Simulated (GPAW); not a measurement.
Crystal: MnPt.

```xyz
4
Lattice="5.6600 0.0000 0.0000 0.0000 2.8300 0.0000 0.0000 0.0000 3.6600" Properties=species:S:1:pos:R:3 pbc="T T T"
Pt    1.4150    1.4150    1.8300
Pt    4.2450    1.4150    1.8300
Mn    0.0000    0.0000    0.0000
Mn    2.8300    0.0000    0.0000
```

Alike in all runs: program GPAW 26.7.0; functional PBEsol; potentials or basis PAW data sets generated in the run's folder for this functional; cutoff 600 eV; basis pw; k mesh 4 × 7 × 5; occupations fermi-dirac, width 0.05 eV.

Starts and where they ended:

```tsv
start	free energy over the lowest (meV/atom)	net moment (μB)	site or absolute moments (μB)	gap
collinear spin, antiferromagnetic start of up to 5.5 μB	0.0	0.00	Pt -0.00; Mn +3.57, -3.57	none (metal or under the smearing width)
no spin polarisation	518.9	-	-	none (metal or under the smearing width)
collinear spin, ferromagnetic start of up to 4 μB	104.8	8.23	Pt +0.34; Mn +3.59	none (metal or under the smearing width)
collinear spin, antiferromagnetic start of up to 4 μB	0.0	0.00	Pt -0.00; Mn +3.57, -3.57	none (metal or under the smearing width)
collinear spin, ferromagnetic start of up to 5.5 μB	104.8	8.24	Pt +0.34; Mn +3.59	none (metal or under the smearing width)
```

The spin-polarised runs without a constraint all converged, yet they end up to 105 meV/atom apart: a converged run can sit in a state that isn't the lowest. Allowing spin polarisation gains 519 meV/atom. A still lower state may exist.

Cost: 5 timed runs behind this (PBEsol single point; inputs of 4 atoms) took 99 s to 3.1 min of wall time each (median 3 min), on one thread of Arm Neoverse V1. The hosts were shared with other jobs, which can slow a run.
